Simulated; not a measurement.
# CuO (Tenorite): equation of state with PBE

CuO (Tenorite):

```
Cu O
1.0
     2.34185   -1.71130    0.00000
     2.34185    1.71130    0.00000
    -0.85003    0.00000    5.05787
Cu O
2 2
Direct
  0.50000 0.00000 0.50000
  0.00000 0.50000 0.00000
  0.41840 0.58160 0.75000
  0.58160 0.41840 0.25000
```

```json
{"Program": "unnamed code", "Task": "equation of state", "Functional": "PBE", "Potentials or basis": "PseudoDojo stringent", "Cutoff": "1415 eV", "Density cutoff": "5660 eV", "k mesh": "10 × 10 × 5", "Occupations": "fermi-dirac, width 0.05 eV", "Spin": "no spin polarisation"}
```

| Quantity | Value |
| --- | --- |
| Equilibrium volume | 10.46 Å³/atom |
| Bulk modulus at fixed shape and positions | 162 GPa |
| Pressure derivative of the bulk modulus | 4.7 |

Energy against volume, from the lowest point:
| volume (Å³/atom) | energy (meV/atom) |
| --- | --- |
| 9.527 | 50.21 |
| 9.730 | 29.48 |
| 9.932 | 14.69 |
| 10.135 | 5.21 |
| 10.338 | 0.47 |
| 10.540 | 0.00 |
| 10.743 | 3.34 |

All runs of the series together: 2.5 min on 2 threads of Arm Neoverse V1 (shared host).

Caveat: the cell was scaled at fixed shape and fractional positions, which overstates the stiffness of a crystal with free parameters, most of all of layers and chains; the run has no spin polarisation.
